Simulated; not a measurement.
Input of a run:

input.yaml

```yaml
crystal:
  lattice:
    - [3.6801875022, 0.0, 0.0]
    - [-1.8400937511, 3.1871358676, 0.0]
    - [0.0, 0.0, 6.02366704]
  atoms:
    - { symbol: As, position: [0.3333333333, 0.6666666667, 0.25] }
    - { symbol: As, position: [0.6666666667, 0.3333333333, 0.75] }
    - { symbol: Ti, position: [0.0, 0.0, 0.0] }
    - { symbol: Ti, position: [0.0, 0.0, 0.5] }
hamiltonian:
  xc: pbesol
  pseudopotentials: { kind: paw }
kpoints:
  mp_grid: { grid: [8, 8, 5] }
  band_path:
    path:
      - [[0.0, 0.0, 0.0], [0.5, 0.0, 0.0], [0.3333333333, 0.3333333333, 0.0], [0.0, 0.0, 0.0], [0.0, 0.0, 0.5], [0.5, 0.0, 0.5], [0.3333333333, 0.3333333333, 0.5], [0.0, 0.0, 0.5]]
      - [[0.5, 0.0, 0.5], [0.5, 0.0, 0.0]]
      - [[0.3333333333, 0.3333333333, 0.0], [0.3333333333, 0.3333333333, 0.5]]
    npoints: 14
scf:
  occupations: { method: fermi_dirac, width: 0.05 }
  n_extra_bands: 10
output:
  forces: true
  stress: true
  eigenvalues: true
  fatbands: false
```

Potentials or basis: built-in PAW.

Launch:

```console
$ dft run input.yaml --threads 2 --pin off --max-ram 5632MiB --backend cpu --events-out ev --progress --plain --runs-dir out
```

Problem. Predict the pressure.

Solution. -3.5 GPa.

Problem. Estimate the band gap on the k mesh.

Solution. None (metal or under the smearing width).

Stress tensor (GPa, compression positive):
```
-4.07  0.00  0.00
 0.00 -4.07  0.00
 0.00  0.00 -2.37
```

Caveat: the PAW data sets come from PBE, with cores solved anew for the run's functional, which leaves a small shift of forces and pressure.
